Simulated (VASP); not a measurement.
Here is a VASP 6.6.1 calculation.

Contents of INCAR:

```
PREC = Accurate ; ENCUT = 520
EDIFF = 1E-7 ; ISMEAR = 0
SIGMA = 0.1 ; LREAL = F
LASPH = T ; NELM = 60
ALGO = Normal ; ISIF = 2
LWAVE = F ; LCHARG = F
GGA = PE ; NBANDS = 11
```

File KPOINTS:

```
Automatic mesh
0
Gamma
  20 20 20
```

The input POSCAR:

```
Ni                                      
1.0
   -0.0000000000      1.7557115533      1.7557115533
    1.7557115533      0.0000000000      1.7557115533
    1.7557115533      1.7557115533      0.0000000000
  Ni            
     1
Direct
     0.0000000000000000    0.0000000000000000    0.0000000000000000
```

Potentials or basis: VASP PAW PBE potentials, release 64 (Ni).

Run with:

```bash
$ cat potpaw_PBE.64/Ni/POTCAR > POTCAR
$ mpirun -np 1 vasp_std > vasp.out
```

Problem. Predict the pressure.

Solution. 0.0 GPa.

Problem. Estimate the band gap on the k mesh.

Solution. None (metal or under the smearing width).

Caveat: the run has no spin polarisation. Spin polarisation is off, so any magnetic state and its effect on volume and gap are missing.

The PBE single point behind this took 28 s of wall time on one MPI rank of Intel Xeon Platinum 8259CL (Skylake/Cascade Lake). The host was shared with other jobs.
